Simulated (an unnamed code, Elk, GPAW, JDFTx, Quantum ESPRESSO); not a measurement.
# Fitting the PBE energy curve of CdS

The structure is cubic, space group F-43m (No. 216). The conventional cell has a = 5.833 Å, b = 5.833 Å, c = 5.833 Å, α = 90.00°, β = 90.00°, γ = 90.00°. Cd (site symmetry -43m) has 4 S at 2.53 Å as nearest neighbours. S (site symmetry -43m) has 4 Cd at 2.53 Å as nearest neighbours.

The cell was scaled at fixed shape and fractions and run with Quantum ESPRESSO, SSSP 1.3 efficiency PBE, cutoff 816 eV; PBE, k mesh 8 × 8 × 8 on the cell of 2 atoms, fermi-dirac occupations of 0.05 eV, no spin polarisation, no spin-orbit coupling. Energies are those that the program minimises, any entropy of the smearing included.

```csv
V (Å³/atom),energy over the lowest row (meV/atom)
23.3192,59.33
23.8154,?
24.3115,22.20
24.8077,10.83
25.3038,3.62
25.8000,0.13
26.2961,0.00
```

Problem. Fit the third-order Birch-Murnaghan form, give V0, B0 and B′, and predict the energy left open.

Solution. With y = (V0/V)^(2/3), E = E0 + (9 V0 B0/16) [(y - 1)³ B′ + (y - 1)² (6 - 4y)]. Least squares through the rows shown give V0 = 26.0665 Å³/atom, E0 = -0.33 meV, B0 = 53.68 GPa (1 eV/Å³ = 160.218 GPa) and B′ = 4.58, with a largest miss of 0.01 meV. At V = 23.8154 the form with these constants gives 38.19 meV; the run gave 38.19 meV an atom. Other set-ups at this level, from all their volumes (Å³/atom, GPa): unnamed code, unnamed-code PAW (earlier soft set): V0 26.030, B0 53.4; Elk, all-electron APW+lo, large basis: V0 26.040, B0 53.63; GPAW, GPAW PAW data sets (gpaw-data 1.2.1): V0 25.928, B0 54.08; JDFTx, PseudoDojo-SR-PBE-0.5-standard with smoothed tails: V0 26.040, B0 53.53.

The fitted minimum lies at a larger volume than the listed cell, which matches the 24.8077 Å³/atom row and is close to the measured lattice of zinc-blende CdS. PBE thus overexpands the crystal, as it commonly does for semiconductors, because its gradient correction favours inhomogeneous densities too strongly and weakens the bonding. The all-electron result is nearly the same, so the expansion belongs to the functional rather than to the pseudopotentials. The modest bulk modulus fits an open tetrahedral network of long, polar Cd–S bonds, and is probably lowered further by the overexpansion. The positive B′ reflects the stiffening as closed shells, including the filled Cd 4d shell, are pushed together and Pauli repulsion grows.

The recovered energy at 23.8154 Å³/atom is a good test of interpolation under compression, but only one volume lies beyond the minimum, so the curve says little about behaviour under expansion. Nor does it settle whether zinc blende is preferred over wurtzite, the usual ground-state form of CdS.

Wall time of the runs with 2 atoms in the input: PBE equation of state in the unnamed code, 12 s on one thread. They ran on various Arm Neoverse and Intel Xeon processors. Each time covers all that its run computed. The hosts were shared, and the unnamed code was a development build. Quantum ESPRESSO was version 7.5.
